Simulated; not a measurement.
## RbIO3 (R3m), stationary points along a deformation path

These are results of DFT LDA, scalar-relativistic, plane waves, PAW, not measurements. Settings: plane waves to 420 eV, k-mesh 6×6×6 (Γ-centred), Gaussian smearing 0.05 eV. No spin polarisation. Energies are free energies at this smearing, counted from the undisturbed cell; pressure is positive in compression.

Reference structure (as given, not relaxed at this level; it stands at -2.1 GPa, and it needn't be the usual structure):

```
Rb I O
1.0
     3.18773    1.84044    2.62211
    -3.18773    1.84044    2.62211
     0.00000   -3.68087    2.62211
Rb I O
1 1 3
Direct
  0.51564 0.51564 0.51564
  0.00105 0.00105 0.00105
  0.03653 0.60194 0.03653
  0.03653 0.03653 0.60194
  0.60194 0.03653 0.03653
```

At fixed volume and fractional coordinates, lengths along (0.000, 0.000, 1.000) are scaled against those across it; ρ is that ratio over its starting value. V = 18.460 Å³/atom. Δσ is the stress along the axis less the mean stress across it (compression positive).

```
    ρ  ΔE (meV/atom)  Δσ (GPa) space group
0.800          121.0     15.22          R3m
0.850           61.4     10.47          R3m
0.920           14.9      4.96          R3m
0.960            3.1      2.24          R3m
1.000            0.0     -0.26          R3m
1.050            6.4     -3.15          R3m
1.100           22.5     -5.83          R3m
1.200           78.0    -10.78          R3m
1.300          158.4    -15.37          R3m
```

Task: How does the stress give the slope of the energy, and where is the energy stationary?

Result: Along the path d ln(length) is 2/3 d ln ρ on the axis and −1/3 d ln ρ across it, so dE/d ln ρ = −(2/3) V Δσ: the energy falls with ρ where Δσ is positive. Δσ vanishes or changes sign between ρ = 0.960 and 1.000, a minimum (near 1.00 by linear interpolation). Pairs of stationary points between two samples would go unseen, and could change a minimum read from distant neighbours into a maximum.

Task: Integrate that slope from ρ = 1 to 1.200 by the trapezoid rule.

Result: With V/N in Å³ and 1 eV/Å³ = 160.2 GPa the slopes at ρ = 1.000, 1.050, 1.100, 1.200 are 20, 242, 448, 828 meV/atom per unit of ln ρ. The steps add 6.4 + 16.0 + 55.5 = 78.0 meV/atom, against 78.0 from the energies; the trapezoid rule misses the curvature of the slope within each step.

Forces appear on the atoms along this scan, and letting them relax would lower the energy and soften the response.

Cost: 9 of the runs behind this (LDA single point; inputs of 5 atoms) took 2.3 to 2.4 s of wall time each (median 2.4 s), on one thread (processor not recorded). The program was a development build.
